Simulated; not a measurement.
MgIn2S4: field gradients at two levels of theory

Cell: a Materials Project structure (computed, not necessarily an observed phase).

Space group Fd-3m:1 (No. 227); a = 10.8053 Å.

| site | Wyckoff | site symmetry | x | y | z |
| --- | --- | --- | --- | --- | --- |
| Mg | 8a | -43m | 0.5000 | 0.5000 | 0.0000 |
| In | 16d | .-3m | 0.1250 | 0.1250 | 0.6250 |
| S | 32e | .3m | 0.8821 | 0.6179 | 0.1179 |

One atom of each set is listed; the run and its k-mesh use a cell of 14 atoms with edges of 7.64, 7.64, 7.64 Å.

First run. Level of theory: DFT, PBE, plane waves and PAW, scalar-relativistic, 420 eV cutoff, Γ-centred 5×5×5 k-points, Fermi–Dirac smearing 0.02 eV.

| site | V_zz (10²¹ V/m²) | η |
| --- | --- | --- |
| In | -0.98 | 0.00 |
| S | -0.041 | 0.00 |

Second run. The same atoms and settings, except that the functional is r2SCAN and the cutoff is 500 eV.

**Question.** What does the second run give?

**Answer.** 

```
site   V_zz     η  change of V_zz
  In  -0.89  0.00           +0.09
   S  -0.23  0.00           -0.19
```

The largest change of V_zz is on S, from -0.041 to -0.23. In per cent, |V_zz| changes by -9 on In (all sites that start above 0.5). Sites without a gradient aren't listed.

Without spin–orbit coupling (the program notes it for In) the gradients can shift by some per cent, and by up to a factor of two, as the program warns.

Of two timed runs behind this (inputs of 14 atoms), the shorter needed 12 s of wall time and the longer 30 s, on one thread of Intel Xeon 6975P-C (Granite Rapids). Launch command: `dft run input.yaml --threads 1 --pin off --max-ram 2560MiB --backend cpu --events-out ev --progress --plain --runs-dir out`. The hosts were shared, and the program was a development build.
